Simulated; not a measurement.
Input of a run:

Contents of input.yaml:

```yaml
crystal:
  lattice:
    - [0.0, 2.179, 2.179]
    - [2.179, 0.0, 2.179]
    - [2.179, 2.179, 0.0]
  atoms:
    - { symbol: Si, position: [0.0, 0.0, 0.0] }
    - { symbol: C, position: [0.75, 0.75, 0.75] }
hamiltonian:
  xc: pbe
  pseudopotentials: { kind: paw }
kpoints:
  mp_grid: { grid: [10, 10, 10] }
  band_path:
    path:
      - [[0.0, 0.0, 0.0], [0.5, 0.0, 0.5], [0.5, 0.25, 0.75], [0.375, 0.375, 0.75], [0.0, 0.0, 0.0], [0.5, 0.5, 0.5], [0.625, 0.25, 0.625], [0.5, 0.25, 0.75], [0.5, 0.5, 0.5], [0.375, 0.375, 0.75]]
      - [[0.625, 0.25, 0.625], [0.5, 0.0, 0.5]]
    npoints: 14
scf:
  occupations: { method: fermi_dirac, width: 0.05 }
  n_extra_bands: 6
output:
  forces: true
  stress: true
  eigenvalues: true
  fatbands: false
```

Potentials or basis: built-in PAW.

Launch:

```bash
$ dft run input.yaml --threads 2 --pin off --max-ram 5632MiB --backend cpu --events-out ev --progress --plain --runs-dir out
```

Problem. What does it give for the band gap along the path?

Solution. 1.36 eV, indirect (least direct gap 4.55 eV).

Problem. Predict the band gap on the k mesh.

Solution. 1.36 eV, indirect (least direct gap 4.55 eV).

Problem. What does it give for the pressure?

Solution. 3.3 GPa.

Levels at the corners of the path, in eV from the valence-band top:
| point | band 1 | band 2 | band 3 | band 4 | band 5 | band 6 | band 7 | band 8 | band 9 |
| --- | --- | --- | --- | --- | --- | --- | --- | --- | --- |
| Γ | -15.40 | 0.00 | 0.00 | 0.00 | 6.21 | 7.31 | 7.31 | 7.31 | 14.49 |
| X | -10.38 | -7.80 | -3.19 | -3.19 | 1.36 | 4.33 | 14.02 | 14.02 | 14.77 |
| W | -10.15 | -7.02 | -4.99 | -4.68 | 5.21 | 9.44 | 9.46 | 9.77 | 14.22 |
| K | -10.39 | -7.27 | -5.54 | -2.59 | 3.11 | 7.77 | 11.84 | 12.45 | 13.03 |
| Γ | -15.40 | 0.00 | 0.00 | 0.00 | 6.21 | 7.31 | 7.31 | 7.31 | 14.49 |
| L | -11.84 | -8.53 | -1.05 | -1.05 | 5.43 | 7.23 | 7.23 | 10.04 | 16.18 |
| U | -10.39 | -7.27 | -5.54 | -2.59 | 3.11 | 7.77 | 11.84 | 12.45 | 13.03 |
| W | -10.15 | -7.02 | -4.99 | -4.68 | 5.21 | 9.44 | 9.46 | 9.77 | 14.22 |
| L | -11.84 | -8.53 | -1.05 | -1.05 | 5.43 | 7.23 | 7.23 | 10.04 | 16.18 |
| K | -10.39 | -7.27 | -5.54 | -2.59 | 3.11 | 7.77 | 11.84 | 12.45 | 13.03 |
| U | -10.39 | -7.27 | -5.54 | -2.59 | 3.11 | 7.77 | 11.84 | 12.45 | 13.03 |
| X | -10.38 | -7.80 | -3.19 | -3.19 | 1.36 | 4.33 | 14.02 | 14.02 | 14.77 |

**What was measured.**

“Insight into the structural, elastic and electronic properties of a new orthorhombic 6O-SiC polytype”, 2020, pmc:7200658 quotes, for a bulk crystal of SiC: band gap 2.4 eV (indirect).

Measured gap of SiC: 2.4 eV (indirect; quoted in “Insight into the structural, elastic and electronic properties of a new orthorhombic 6O-SiC polytype”, 2020, pmc:7200658). This calculation gives 1.36 eV (-1.04 eV). The value is that of PBE, without temperature or zero-point motion. Semilocal functionals fall short of measured gaps as a rule.

Time and hardware: the PBE band structure behind this (2 atoms in its input) took 1.2 s of wall time on 2 threads of Arm Neoverse V2, with a peak memory of 0.26 GiB. The host was shared with other jobs. The program was a development build.
